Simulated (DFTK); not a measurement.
# TaC (Fm-3m) in DFTK: notebook

Aim: see how the results for TaC move with the level of theory and the settings. Levels: PBE, AM05, TASK. Tasks: band structure, equation of state.

Program: DFTK 0.8.2. These are calculated values, not measurements. Logs are shortened: lines on timing, memory, paths and dates and some standing lists are left out, and cuts for length are marked.

## Step 1: The crystal as given

It takes space group Fm-3m (No. 225, cubic). Conventional cell: a = 4.446 Å, b = 4.446 Å, c = 4.446 Å, α = 90.00°, β = 90.00°, γ = 90.00°. Around Ta (site symmetry m-3m) lie 6 C at 2.22 Å. C (site symmetry m-3m) is surrounded by 6 Ta at 2.22 Å.

## Step 2: Band structure, PBE

The input, run.jl:

```julia
using DFTK
using PseudoPotentialData
using Unitful, UnitfulAtomic
using LinearAlgebra, Printf
include("save.jl")
disable_threading()

lines = readlines("TaC.cif")
tag(name) = parse(Float64, split(only(filter(startswith(name), lines)))[2])
a, b, c = tag.(["_cell_length_a", "_cell_length_b", "_cell_length_c"])
α, β, γ = deg2rad.(tag.(["_cell_angle_alpha", "_cell_angle_beta", "_cell_angle_gamma"]))
cx, cy  = cos(β), (cos(α) - cos(β) * cos(γ)) / sin(γ)
lattice = austrip(1u"Å") * [a b*cos(γ) c*cx; 0 b*sin(γ) c*cy; 0 0 c*sqrt(1 - cx^2 - cy^2)]
sites     = split.(lines[findlast(startswith("_atom_site_"), lines)+1:end])
symbols   = [Symbol(s[2]) for s in sites]
positions = [parse.(Float64, s[5:7]) for s in sites]
pseudopotentials = PseudoFamily("cp2k.nc.sr.pbe.v0_1.semicore.gth")
elements = Dict(s => ElementPsp(s, pseudopotentials) for s in unique(symbols))
atoms    = [elements[s] for s in symbols]

build_model(lattice, positions; symmetries=true) =
    model_DFT(lattice, atoms, positions;
              functionals=PBE(),
              temperature=austrip(0.05u"eV"),
              smearing=Smearing.FermiDirac(),
              symmetries)
Ecut  = 43.0  # hartree
kgrid = [10, 10, 10]
tol   = 1e-6
to_GPa = ustrip(uconvert(u"GPa", 1u"hartree/bohr^3"))

model = build_model(lattice, positions)
basis = PlaneWaveBasis(model; Ecut, kgrid)
display(basis)
scfres = self_consistent_field(basis;
                               tol,
                               nbandsalg=AdaptiveBands(model; n_bands_converge=13))
display(scfres.energies)
@printf "Fermi level: %.6f eV\n" ustrip(auconvert(u"eV", something(scfres.εF, NaN)))
forces = compute_forces_cart(scfres)
println("Forces (eV/Å)")
for (s, f) in zip(symbols, forces)
    @printf "%-3s %12.6f %12.6f %12.6f\n" s ustrip.(auconvert.(u"eV/Å", f))...
end
stress = compute_stresses_cart(scfres)
println("Stress (GPa)")
display(round.(stress * to_GPa; digits=4))
println("Levels at the first k-point (eV): ", round.(ustrip.(auconvert.(u"eV", scfres.eigenvalues[1][1:scfres.n_bands_converge])); digits=4))
save_scf!(scfres; forces, stress)

points = Dict("G" => [0.0, 0.0, 0.0], "K" => [0.375, 0.375, 0.75], "L" => [0.5, 0.5, 0.5], "U" => [0.625, 0.25, 0.625], "W" => [0.5, 0.25, 0.75], "X" => [0.5, 0.0, 0.5])
segments = [("G", "X", 7), ("X", "W", 4), ("W", "K", 3), ("K", "G", 7), ("G", "L", 6), ("L", "U", 4), ("U", "W", 3), ("W", "L", 5), ("L", "K", 4), ("U", "X", 3)]
kcoords = vcat([[points[a] + t * (points[b] - points[a]) for t in range(0, 1, n)] for (a, b, n) in segments]...)
bands = compute_bands(scfres, ExplicitKpoints(kcoords); n_bands=15, tol=1e-5)
for (k, ε) in zip(bands.basis.kpoints, bands.eigenvalues)
    @printf "%d %8.4f %8.4f %8.4f " k.spin k.coordinate...
    println(join([@sprintf("%9.4f", e) for e in ustrip.(auconvert.(u"eV", ε .- scfres.εF))]))
end
results["band_energies"] = rows(bands.eigenvalues); results["band_kpoints"] = rows(kcoords)
```

The input, TaC.cif:

```cif
data_TaC
_cell_length_a 3.14379675
_cell_length_b 3.14379675
_cell_length_c 3.14379675
_cell_angle_alpha 60.00000000
_cell_angle_beta 60.00000000
_cell_angle_gamma 60.00000000
_space_group_name_H-M_alt 'P1'
_space_group_name_Hall 'P 1'
_space_group_IT_number 1
loop_
_space_group_symop_operation_xyz
'x,y,z'
loop_
_atom_site_label
_atom_site_type_symbol
_atom_site_symmetry_multiplicity
_atom_site_Wyckoff_symbol
_atom_site_fract_x
_atom_site_fract_y
_atom_site_fract_z
_atom_site_occupancy
Ta1 Ta 1 a 0.0000000000 0.0000000000 0.0000000000 1
C1 C 1 a 0.5000000000 0.5000000000 0.5000000000 1
```

Potentials or basis: cp2k.nc.sr.pbe.v0_1.semicore.gth (PBE, GTH).

Command:

```sh
$ julia --threads=1 run.jl  # save.jl only writes the numbers to a file and isn't shown; printed stress counts tension as positive; times include loading and compiling
```

What it wrote:

```text
PlaneWaveBasis discretization:

    Ecut                 : 43.0 Ha
    fft_size             : (40, 40, 40), 64000 total points
    kgrid                : MonkhorstPack([10, 10, 10])
    num.   red. kpoints  : 1000
    num. irred. kpoints  : 47

    Discretized Model(gga_x_pbe+gga_c_pbe, 3D):
        lattice (in Bohr)    : [5.94091   , 2.97046   , 2.97046   ]
                               [0         , 5.14498   , 1.71499   ]
                               [0         , 0         , 4.85074   ]
        unit cell volume     : 148.27 Bohr³

        atoms                : CTa
        pseudopot. family    : PseudoFamily("cp2k.nc.sr.pbe.v0_1.semicore.gth")

        num. electrons       : 17
        spin polarization    : none
        temperature          : 0.0018375 Ha
        smearing             : DFTK.Smearing.FermiDirac()

        terms                : Kinetic()
                               AtomicLocal()
                               AtomicNonlocal()
                               Ewald(nothing)
                               PspCorrection()
                               Hartree()
                               Xc(gga_x_pbe, gga_c_pbe)
                               Entropy()
n     Energy            log10(ΔE)   log10(Δρ)   Diag   Δtime
---   ---------------   ---------   ---------   ----   ------
  1   -62.95702578549                    0.08    4.6    6.45s
  2   -63.82464663980       -0.06       -0.20    2.4    4.22s
  3   -63.97527451875       -0.82       -0.83    4.1    5.17s
  4   -63.98041025866       -2.29       -1.40    2.3    3.86s
  5   -63.98077776284       -3.43       -1.89    2.0    3.66s
  6   -63.98083879094       -4.21       -2.32    1.9    3.40s
  7   -63.98084895339       -4.99       -2.99    1.3    3.11s
  8   -63.98084984146       -6.05       -3.72    2.1    3.82s
  9   -63.98084985799       -7.78       -4.09    2.4    3.57s
 10   -63.98084986199       -8.40       -4.92    1.9    3.52s
 11   -63.98084986213       -9.84       -5.60    2.3    3.73s
 12   -63.98084986214      -11.42       -6.46    2.3    3.68s
Energy breakdown (in Ha):
    Kinetic             22.3856625
    AtomicLocal         -23.9471464
    AtomicNonlocal      -8.3581305
    Ewald               -57.2222970
    PspCorrection       4.8180043
    Hartree             7.0029561
    Xc                  -8.6597933
    Entropy             -0.0001055

    total               -63.980849862135
Fermi level: 12.326472 eV
Forces (eV/Å)
Ta     -0.000000     0.000000    -0.000000
C       0.000000     0.000000    -0.000000
Stress (GPa)
3×3 StaticArraysCore.SMatrix{3, 3, Float64, 9} with indices SOneTo(3)×SOneTo(3):
  3.1263  -0.0     -0.0
 -0.0      3.1263   0.0
  0.0      0.0      3.1263
Levels at the first k-point (eV): [-56.3511, -22.8506, -22.8506, -22.8506, -2.4391, 11.0663, 11.0663, 11.0663, 11.7491, 11.7491, 11.7491, 13.0751, 13.0751]
1   0.0000   0.0000   0.0000  -68.6776 -35.1771 -35.1771 -35.1771 -14.7656  -1.2601  -1.2601  -1.2601  -0.5773  -0.5773  -0.5773   0.7486   0.7486   6.6929   9.5051
1   0.0833   0.0000   0.0833  -68.6733 -35.2255 -35.1950 -35.1950 -14.5094  -2.5756  -1.8640  -1.8640  -1.5869   0.3820   0.3820   0.8587   2.7007   7.2493  10.1719
1   0.1667   0.0000   0.1667  -68.6616 -35.3518 -35.2417 -35.2417 -13.8298  -4.6607  -2.3498  -2.3310  -2.3310   1.1722   1.8295   1.8295   4.4866   8.9926  11.9289
1   0.2500   0.0000   0.2500  -68.6456 -35.5171 -35.3045 -35.3045 -13.0346  -5.9304  -3.1942  -2.4347  -2.4347   1.6356   3.2285   3.2285   5.6951  11.0643  14.3229
1   0.3333   0.0000   0.3333  -68.6296 -35.6716 -35.3671 -35.3671 -12.6004  -5.9965  -3.8966  -2.2495  -2.2495   2.1490   4.1125   4.1125   6.7816  11.0585  12.5676
1   0.4167   0.0000   0.4167  -68.6179 -35.7819 -35.4137 -35.4137 -12.6105  -5.1465  -4.3490  -1.9516  -1.9516   2.5654   4.2930   4.2930   7.7859   8.2594  12.2032
[... 38 lines left out ...]
1   0.5625   0.1250   0.5625  -68.6136 -35.7918 -35.4783 -35.4142 -12.4587  -4.8152  -4.6739  -2.5903  -1.6450   3.9411   3.9766   4.2233   6.9923   8.9294  11.8542
1   0.5000   0.0000   0.5000  -68.6136 -35.8198 -35.4310 -35.4310 -12.6763  -4.5851  -4.5042  -1.8013  -1.8013   2.7282   4.2347   4.2347   7.0451   8.2921  11.8625
```

Wall time 83 s (1 thread of Intel Xeon Platinum 8488C (Sapphire Rapids), shared host); peak memory 1.7 GiB.

These settings aren't checked as converged: the numbers below hold their error.

Results:

```
Free energy            : -1741.0076 eV
Band gap on the k mesh : none (metal or under the smearing width)
```

Caveat: the cutoff is short for these potentials, so energies and forces aren't converged, fitted volumes are rough and the log's stress (off by 3 to 10 GPa or more in trials) isn't used; spin-orbit coupling is left out, which moves the levels of the heavy elements.

## Step 3: Equation of state, AM05

The input, run.jl:

```julia
using DFTK
using PseudoPotentialData
using Unitful, UnitfulAtomic
using LinearAlgebra, Printf
include("save.jl")
disable_threading()

lines     = readlines("TaC.xyz")
cell_ang  = reshape(parse.(Float64, split(match(r"Lattice=\"([^\"]+)\"", lines[2])[1])), 3, 3)
lattice   = austrip(1u"Å") * cell_ang
symbols   = [Symbol(split(l)[1]) for l in lines[3:end]]
positions = [round.(cell_ang \ parse.(Float64, split(l)[2:4]); digits=9) for l in lines[3:end]]
pseudopotentials = Dict(:C => "C.upf", :Ta => "Ta.upf")
elements = Dict(s => ElementPsp(s, pseudopotentials; rcut=10.0) for s in unique(symbols))
atoms    = [elements[s] for s in symbols]

build_model(lattice, positions; symmetries=true) =
    model_DFT(lattice, atoms, positions;
              functionals=[:gga_x_am05, :gga_c_am05],
              temperature=austrip(0.05u"eV"),
              smearing=Smearing.FermiDirac(),
              symmetries)
Ecut  = 30.0  # hartree
kgrid = [8, 8, 8]
tol   = 1e-6
to_GPa = ustrip(uconvert(u"GPa", 1u"hartree/bohr^3"))

results["points"] = []
for scale in [0.94, 0.96, 0.98, 1.0, 1.02, 1.04, 1.06]
    println("\n=== scale = ", scale)
    model = build_model(cbrt(scale) * lattice, positions)
    basis = PlaneWaveBasis(model; Ecut, kgrid)
    t0 = time()
    scfres = self_consistent_field(basis;
                                   tol,
                                   nbandsalg=AdaptiveBands(model; n_bands_converge=13))
    seconds = time() - t0
    @printf "SCF: %d iterations, %.1f s\n" scfres.n_iter seconds
    forces = compute_forces_cart(scfres)
    stress = compute_stresses_cart(scfres)
    @printf "V = %.5f Å^3  F = %.8f Ha  max force = %.5f eV/Å  p = %.4f GPa\n" ustrip(auconvert(u"Å^3", model.unit_cell_volume)) scfres.energies.total ustrip(auconvert(u"eV/Å", maximum(norm, forces))) (-tr(stress) / 3 * to_GPa)
    push!(results["points"], save_scf!(scfres; forces, stress, d=Dict{String,Any}("seconds" => seconds, "n_matvec" => get(scfres, :n_matvec, 0))))
end

# third-order Birch-Murnaghan fit in x = V^(-2/3)
V = [0.94, 0.96, 0.98, 1.0, 1.02, 1.04, 1.06] * abs(det(lattice))
E = [p["total"] for p in results["points"]]
x = V .^ (-2 / 3)
c = [x .^ 0 x x .^ 2 x .^ 3] \ E
Δ = c[3]^2 - 3c[2] * c[4]
if Δ > 0
    x0 = (-c[3] + sqrt(Δ)) / 3c[4]
    B0 = 4 / 9 * x0^(7 / 2) * (2c[3] + 6c[4] * x0)
    @printf "V0 = %.4f Å^3  B0 = %.2f GPa\n" ustrip(auconvert(u"Å^3", x0^(-3 / 2))) B0 * to_GPa
end
```

The input, TaC.xyz:

```xyz
2
Lattice="0.0000000000 2.2230000000 2.2230000000 2.2230000000 0.0000000000 2.2230000000 2.2230000000 2.2230000000 0.0000000000" Properties=species:S:1:pos:R:3 pbc="T T T"
Ta     0.0000000000      0.0000000000      0.0000000000
C      2.2230000000      2.2230000000      2.2230000000
```

Potentials or basis: SPMS 1.0 (PBE).

Command:

```sh
$ julia --threads=1 run.jl  # save.jl only writes the numbers to a file and isn't shown; printed stress counts tension as positive; times include loading and compiling
```

Wall time 4.1 min (1 thread of Intel Xeon Platinum 8488C (Sapphire Rapids), shared host); peak memory 1.5 GiB.

It converged, with:

```
Equilibrium volume : 10.92 Å³/atom (rough: see the caveat)
Bulk modulus       : 343 GPa (rough)
```

Energy against volume, from the lowest point:
| volume (Å³/atom) | energy (meV/atom) |
| --- | --- |
| 10.326 | 37.26 |
| 10.546 | 14.06 |
| 10.766 | 1.98 |
| 10.985 | 0.00 |
| 11.205 | 7.30 |
| 11.425 | 22.97 |
| 11.645 | 46.03 |

Caveat: the cutoff is short for these potentials, so energies and forces aren't converged, fitted volumes are rough and the log's stress (off by 3 to 10 GPa or more in trials) isn't used; the potentials were made for another functional, which shifts forces and pressure.

## Step 4: Band structure, TASK

The input, run.jl:

```julia
using DFTK
using PseudoPotentialData
using Unitful, UnitfulAtomic
using LinearAlgebra, Printf
include("save.jl")
disable_threading()

lines = readlines("TaC.cif")
tag(name) = parse(Float64, split(only(filter(startswith(name), lines)))[2])
a, b, c = tag.(["_cell_length_a", "_cell_length_b", "_cell_length_c"])
α, β, γ = deg2rad.(tag.(["_cell_angle_alpha", "_cell_angle_beta", "_cell_angle_gamma"]))
cx, cy  = cos(β), (cos(α) - cos(β) * cos(γ)) / sin(γ)
lattice = austrip(1u"Å") * [a b*cos(γ) c*cx; 0 b*sin(γ) c*cy; 0 0 c*sqrt(1 - cx^2 - cy^2)]
sites     = split.(lines[findlast(startswith("_atom_site_"), lines)+1:end])
symbols   = [Symbol(s[2]) for s in sites]
positions = [parse.(Float64, s[5:7]) for s in sites]
pseudopotentials = Dict(:C => "C.upf", :Ta => "Ta.upf")
elements = Dict(s => ElementPsp(s, pseudopotentials; rcut=10.0) for s in unique(symbols))
atoms    = [elements[s] for s in symbols]

build_model(lattice, positions; symmetries=true) =
    model_DFT(lattice, atoms, positions;
              functionals=[:mgga_x_task, :lda_c_pw],
              temperature=austrip(0.05u"eV"),
              smearing=Smearing.FermiDirac(),
              symmetries)
Ecut  = 45.0  # hartree
kgrid = [8, 8, 8]
tol   = 1e-6
to_GPa = ustrip(uconvert(u"GPa", 1u"hartree/bohr^3"))

model = build_model(lattice, positions)
basis = PlaneWaveBasis(model; Ecut, kgrid)
display(basis)
scfres = self_consistent_field(basis;
                               tol,
                               nbandsalg=AdaptiveBands(model; n_bands_converge=13))
display(scfres.energies)
@printf "Fermi level: %.6f eV\n" ustrip(auconvert(u"eV", something(scfres.εF, NaN)))
forces = compute_forces_cart(scfres)
println("Forces (eV/Å)")
for (s, f) in zip(symbols, forces)
    @printf "%-3s %12.6f %12.6f %12.6f\n" s ustrip.(auconvert.(u"eV/Å", f))...
end
stress = compute_stresses_cart(scfres)
println("Stress (GPa)")
display(round.(stress * to_GPa; digits=4))
println("Levels at the first k-point (eV): ", round.(ustrip.(auconvert.(u"eV", scfres.eigenvalues[1][1:scfres.n_bands_converge])); digits=4))
save_scf!(scfres; forces, stress)

points = Dict("G" => [0.0, 0.0, 0.0], "K" => [0.375, 0.375, 0.75], "L" => [0.5, 0.5, 0.5], "U" => [0.625, 0.25, 0.625], "W" => [0.5, 0.25, 0.75], "X" => [0.5, 0.0, 0.5])
segments = [("G", "X", 7), ("X", "W", 4), ("W", "K", 3), ("K", "G", 7), ("G", "L", 6), ("L", "U", 4), ("U", "W", 3), ("W", "L", 5), ("L", "K", 4), ("U", "X", 3)]
kcoords = vcat([[points[a] + t * (points[b] - points[a]) for t in range(0, 1, n)] for (a, b, n) in segments]...)
bands = compute_bands(scfres, ExplicitKpoints(kcoords); n_bands=15, tol=1e-5)
for (k, ε) in zip(bands.basis.kpoints, bands.eigenvalues)
    @printf "%d %8.4f %8.4f %8.4f " k.spin k.coordinate...
    println(join([@sprintf("%9.4f", e) for e in ustrip.(auconvert.(u"eV", ε .- scfres.εF))]))
end
results["band_energies"] = rows(bands.eigenvalues); results["band_kpoints"] = rows(kcoords)
```

TaC.cif is that of step 2.

Potentials or basis: in-house norm-conserving set (r2SCAN, scalar relativistic).

Command:

```sh
$ julia --threads=1 run.jl  # save.jl only writes the numbers to a file and isn't shown; printed stress counts tension as positive; times include loading and compiling
```

Wall time 3.8 min (1 thread of Intel Xeon Platinum 8488C (Sapphire Rapids), shared host); peak memory 1.7 GiB.

It converged, with:

- Free energy: -2109.4389 eV
- Pressure: 6.4 GPa
- Band gap on the k mesh: none (metal or under the smearing width)

Levels at the corners of the path, in eV from the Fermi level:
```
point  band 6  band 7  band 8  band 9  band 10  band 11  band 12  band 13
    Γ   -1.60   -1.60   -1.60   -0.98    -0.98    -0.98     0.45     0.45
    X   -5.67   -5.07   -2.46   -2.46     2.51     4.19     4.19     7.42
    W   -6.19   -5.91   -5.91    1.55     1.55     4.21     5.29     6.47
    K   -6.82   -5.89   -4.66   -0.85     3.22     4.13     6.45     6.60
    Γ   -1.60   -1.60   -1.60   -0.98    -0.98    -0.98     0.45     0.45
    L   -9.90   -6.41   -6.41    2.77     2.77     3.93     5.75    10.54
    U   -6.82   -5.89   -4.66   -0.85     3.22     4.13     6.45     6.60
    W   -6.19   -5.91   -5.91    1.55     1.55     4.21     5.29     6.47
    L   -9.90   -6.41   -6.41    2.77     2.77     3.93     5.75    10.54
    K   -6.82   -5.89   -4.66   -0.85     3.22     4.13     6.45     6.60
    U   -6.82   -5.89   -4.66   -0.85     3.22     4.13     6.45     6.60
    X   -5.67   -5.07   -2.46   -2.46     2.51     4.19     4.19     7.42
```

Caveat: the potentials were made for another functional, which shifts forces and pressure; spin-orbit coupling is left out, which moves the levels of the heavy elements.

## Step 5: The reference run

An earlier run on the cell as given: functional PBE; potentials or basis dojo.nc.sr.pbe.v0_4_1.standard.upf (PBE); cutoff 1116 eV; k mesh 10 × 10 × 10; occupations fermi-dirac, width 0.05 eV; no spin polarisation.

* Pressure: 6.4 GPa
* Band gap on the k mesh: none (metal or under the smearing width)

## Step 6: Summary

| task | level | potentials or basis | k mesh | cutoff (eV) | gap on the mesh (eV) | pressure (GPa) |
| --- | --- | --- | --- | --- | --- | --- |
| equation of state | AM05 | SPMS 1.0 (PBE) | 8 × 8 × 8 | 816 | - | - |
| band structure | TASK | in-house norm-conserving set (r2SCAN, scalar relativistic) | 8 × 8 × 8 | 1225 | none | 6.4 |
| single point | PBE | dojo.nc.sr.pbe.v0_4_1.standard.upf (PBE) | 10 × 10 × 10 | 1116 | none | 6.4 |

Alike in all rows: no spin polarisation; cell as given; smearing fermi-dirac 0.05 eV.

Caveats: the potentials were made for another functional, which shifts forces and pressure (some runs); spin-orbit coupling is left out, which moves the levels of the heavy elements (some runs).

Total energies depend on the potentials used, so only differences within one code and one set of settings carry meaning.
